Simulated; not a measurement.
A first try at a test of the smearing width of LiSi, space group Fd-3m, using the Python package of the program (0.2.0).

`lisi.xyz`
```text
4
Lattice="0.0 3.110605 3.110605 3.110605 0.0 3.110605 3.110605 3.110605 0.0" Properties=species:S:1:pos:R:3 pbc="T T T"
Li    3.11060500    3.11060500    3.11060500
Li    4.66590750    4.66590750    4.66590750
Si    1.55530250    1.55530250    1.55530250
Si    0.00000000    0.00000000    0.00000000
```

`lisi_smear.py`:
```python
"""How the energy of LiSi depends on the smearing."""

import warnings

import dft
import pandas as pd

warnings.simplefilter("ignore", dft.DeckWarning)

xtal = dft.Crystal.from_extxyz("lisi.xyz")

calc = (
    xtal.calculation()
    .kpoints(mesh=(7, 7, 7))
    .functional("PBE")
    .basis(21 * dft.Ha)
    .scf(tolerance=1e-07, max_iterations=55)
    .pseudopotentials("paw")
    .mixing("anderson", beta=3.0, ndim=2)
    .stress()
)

rows = []
for value in [0.3, 0.2, 0.1, 0.05]:
    summary = calc.occupations("cold", width=value).run(threads=1, backend="cpu").report
    rows.append((value, summary["free_energy_ev"] / len(summary["lattice"]["sites"]), summary["n_iterations"], sum(summary["stress_gpa"][i][i] for i in range(3)) / 3, summary["n_kpoints"]))

table = pd.DataFrame(rows, columns=["width (eV)", "F/atom (eV)", "iterations", "P (GPa)", "k-points"])
print(table.round(5).to_string(index=False))

# differences from the last row
for row in rows[:-1]:
    shift = 1000 * (row[1] - rows[-1][1])
    print(f"{row[0]}: {shift:+.2f} meV/atom" + ("  (within 2 meV)" if abs(shift) < 2 else ""))
```

```console
$ python lisi_smear.py
Traceback (most recent call last):
  File "lisi_smear.py", line 25, in <module>
    summary = calc.occupations("cold", width=value).run(threads=1, backend="cpu").report
              ~~~~~~~~~~~~~~~~~~~~~~~~~~~~~~~~~~~~~~~~~^^^^^^^^^^^^^^^^^^^^^^^^^^
  ...
dft.RefusalError: invalid value for `scf.mixing.beta`: must be finite and in (0, 1]; got 3
```
(Library frames cut from the traceback.)

Find the fault and give the corrected script.

The fault: the mixing step is too large. The cap on steps that the faulty run carried goes too. The correction:

```diff
--- before
+++ after
@@ -16,5 +16,4 @@
     .basis(21 * dft.Ha)
-    .scf(tolerance=1e-07, max_iterations=55)
+    .scf(tolerance=1e-07)
     .pseudopotentials("paw")
-    .mixing("anderson", beta=3.0, ndim=2)
     .stress()
```

The mended script runs so:

Output of `python lisi_smear.py`:
```text
 width (eV)  F/atom (eV)  iterations  P (GPa)  k-points
       0.30   -420.16887           5 -0.16068        20
       0.20   -420.16577           5 -0.15155        20
       0.10   -420.16456           5 -0.09116        20
       0.05   -420.16465           5 -0.09547        20
0.3: -4.22 meV/atom
0.2: -1.12 meV/atom  (within 2 meV)
0.1: +0.09 meV/atom  (within 2 meV)
```

Reading the output:
- For a metal this k-point mesh is coarse: on a finer one energies can move by several to tens of meV an atom and pressures by half a GPa or more, differences at one mesh by less.
- The program warned that this SCF threshold is loose for forces or stresses.
- The narrowest width needs the finest mesh, so the last row is no converged reference.
- Pressure is positive in compression.
- This cell is a computed structure, which may not be the phase found in nature.
- The script silences the warnings on its input, which a real study should read.
- Cost: of the order of 5 core-seconds.

(Lines on the test bed's own set-up are left out of the output.)
